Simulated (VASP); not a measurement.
# k mesh for one kind of calculation, how far the need varies

VASP 6.6.1, Born charge from the Berry-phase polarisation with r2SCAN. Wanted: Born charge by displacement within 0.02 e.

For each material the setting was tightened step by step while the others stayed fixed. A value counts as enough if it and every tighter one keep the quantity within half of the tolerance of the tightest run.

| Material | k mesh (largest spacing, 1/Å) |
|---|---|
| InP (F-43m) | 8 × 8 × 8 (0.23) |
| GaP (F-43m) | 8 × 8 × 8 (0.25) |
| CaSe (Fm-3m) | 6 × 6 × 6 (0.31) |
| ZnS (F-43m) | 6 × 6 × 6 (0.34) |
| NaI (Fm-3m) | 4 × 4 × 4 (0.42) |
| LiH (Fm-3m) | 6 × 6 × 6 (0.45) |

The spacing is the largest over the three reciprocal axes, with the factor 2π.

Time and hardware: 6 timed runs behind this (r2SCAN relaxation; inputs of 2 atoms) took 17 to 54 min of wall time each (median 38 min), on 2 MPI ranks of various Intel Xeon processors. The hosts were shared with other jobs.
